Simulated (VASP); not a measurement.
## LiBr: single point with PBE

Crystal: LiBr.

```xyz
2
Lattice="0.0000 2.7506 2.7506 2.7506 0.0000 2.7506 2.7506 2.7506 0.0000" Properties=species:S:1:pos:R:3 pbc="T T T"
Br    2.7506    2.7506    2.7506
Li    0.0000    0.0000    0.0000
```

| Quantity | Value |
| --- | --- |
| Program | VASP 6.6.1 |
| Task | single point |
| Functional | PBE |
| Potentials or basis | VASP PAW PBE potentials, release 64 (Br_GW, Li_GW) |
| Cutoff | 450 eV |
| k mesh | 5 × 5 × 5 |
| Occupations | gaussian, width 0.02 eV |
| Spin | no spin polarisation |
| Further INCAR settings | ALGO = Normal; EDIFF = 1e-07 |

The pressure is 0.2 GPa and the band gap on the k mesh is 4.91 eV, direct.

Levels at points of the mesh, in eV from the valence-band top:
```csv
k point,band 1,band 2,band 3,band 4,band 5,band 6,band 7,band 8
"(0.00, 0.00, 0.00)",-13.44,0.00,0.00,0.00,4.91,10.50,10.50,10.50
```

Run time: 3.5 s on 1 thread of AMD EPYC 9R45 96-Core Processor (Zen 5), with other jobs on the host, peak memory 0.12 GiB.

As with any semilocal functional, this PBE gap is likely too small.
